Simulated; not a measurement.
## TiRh: the effect of functional

The system is TiRh.

```
CELL_PARAMETERS angstrom
3.15620 0.00000 0.00000
0.00000 3.15620 0.00000
0.00000 0.00000 3.15620
ATOMIC_POSITIONS crystal
Rh 0.00000 0.00000 0.00000
Ti 0.50000 0.50000 0.50000
```

The cell comes from a database or a generator and needn't be the stable form of this composition.

The cell isn't the ideal one: volume scaled by 1.04.

Alike in all runs:

- Program: an electronic-structure code
- Task: single point
- Potentials or basis: built-in PAW
- k mesh: 9 × 9 × 9
- Occupations: fermi-dirac, width 0.05 eV
- Spin: no spin polarisation

| functional | cutoff | pressure (GPa) |
| --- | --- | --- |
| LDA | 420 eV (not typed: the program's choice for these potentials) | -18.9 |
| PBEsol | 420 eV (not typed: the program's choice for these potentials) | ? |
| r2SCAN | 500 eV (not typed: the program's choice for these potentials) | -11.1 |

Q: What does the run with functional PBEsol give?

A: Pressure -14.1 GPa.

Caveats: the PAW data sets come from PBE, with cores solved anew for the run's functional, which leaves a small shift of forces and pressure.

Wall times with 2 atoms in the input: PBEsol single point, 2.1 s; LDA single point, 2.5 s; r2SCAN single point, 5 s. They ran on 2 threads of Intel Xeon at 2.5 GHz (Skylake/Cascade Lake). This isn't a like-for-like benchmark. The hosts were shared, so the times are rough. The program was a development build.
